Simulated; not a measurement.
# LaOF: a self-trapped hole?

All numbers are calculated (PBE+U (O 3.5 eV), collinear spin, no spin-orbit coupling; PAW set soft_2, 420 eV, k-mesh 2×2×2), not measured.

The relaxed host crystal (Kohn–Sham gap 4.68 eV):

```
La O F
1.0
     2.03865    1.17702    6.79167
    -2.03865    1.17702    6.79167
     0.00000   -2.35403    6.79167
La O F
2 2 2
Direct
  0.24175 0.24175 0.24175
  0.75825 0.75825 0.75825
  0.12275 0.12275 0.12275
  0.87725 0.87725 0.87725
  0.37085 0.37085 0.37085
  0.62915 0.62915 0.62915
```

One electron is taken from a supercell of 24 atoms over a uniform background. One run starts the hole on one O atom with its shell distorted, the others start it spread over all O atoms.

```csv
start,"energy over the spread, relaxed state (eV)",moment on the O atom (μB),largest moment elsewhere (μB),mean distance to its nearest La (Å; 2.435 in the host)
"on one atom, shell distorted",-0.21,0.62,0.32,2.510
"spread, atoms relaxed",0.00,0.13,0.13,2.444
"spread, atoms held",0.06,0.13,0.13,2.435
```

The hole is shared by two atoms, the one tried (0.62 μB) and another O (0.32 μB), and this state lies 0.21 eV below the spread one. The mesh misses the band edge by 0.15 eV, which raises the spread state by as much. What is left is too little to tell whether it traps itself. The shell widens by 0.08 Å, as it does where an atom and its neighbours attract each other less.

Relaxed cell with the trapped carrier:

```
trapped
1.0
     4.0773    7.0621    0.0000
    -4.0773    7.0621    0.0000
     0.0000    4.7081    6.7917
La O F
8 8 8
Direct
  0.7573 0.7574 0.7436
  0.7633 0.2598 0.7216
  0.2599 0.7634 0.7215
  0.2573 0.2573 0.7289
  0.2417 0.2417 0.2720
  0.2457 0.7337 0.2779
  0.7337 0.2457 0.2778
  0.7404 0.7404 0.2590
  0.8644 0.8644 0.3793
  0.8730 0.3791 0.3656
  0.3792 0.8730 0.3655
  0.3766 0.3766 0.3717
  0.1238 0.1238 0.6279
  0.1206 0.6259 0.6333
  0.6260 0.1206 0.6333
  0.6401 0.6401 0.6149
  0.6252 0.6252 0.1144
  0.6298 0.1280 0.1134
  0.1280 0.6298 0.1133
  0.1188 0.1188 0.1234
  0.3771 0.3771 0.8808
  0.3716 0.8691 0.8897
  0.8691 0.3717 0.8895
  0.8744 0.8744 0.8862
```

Caveats: the spread carrier fills a band of a small cell, which overstates trapping; the result hangs on the U chosen (O p shell); only this site and start were tried.

The distorted start ends in a hole shared unequally by two O atoms, not in a single-site O⁻ polaron. The relaxed coordinates show one O–O pair drawn markedly closer together than the other neighbouring O pairs. This is probably the pair that carries the 0.62 and 0.32 μB, which suggests a partial two-centre, three-electron bond like that of a V_k centre: removing an electron from the O–O σ* combination of 2p orbitals leaves a net bonding interaction. It isn't a peroxide bond, which would need two holes per pair.

The wider La shell fits this picture, since an oxygen that has lost part of its negative charge attracts La³⁺ less. That the hole settles on oxygen and not fluorine is expected, as the less electronegative anion has the higher-lying 2p states.

Localisation pays only if bond formation and lattice relaxation outweigh the band energy lost by confining the hole. The energies leave that balance undecided, so the pair is a plausible form for a trapped hole, not proof of self-trapping.

Time and hardware: 7 of the runs behind this took 2.5 s to 1.7 min of wall time each (median 9.3 s), on 8 threads of Intel Xeon 6975P-C (Granite Rapids). Among them: PBE+U single point (2 runs, 24 atoms), 2.5 to 4.9 s each; PBE+U cell relaxation (6 atoms), 9.3 s; PBE phonon run, 36 s; PBE+U relaxation (2 runs, 24 atoms), 11 s to 1.7 min each. Launch command: `dft run input.yaml --threads 8 --pin off --max-ram 14336MiB --backend cpu --events-out ev --progress --plain --runs-dir out`. This isn't a like-for-like benchmark. The machines were shared with other jobs. The program was a development build.
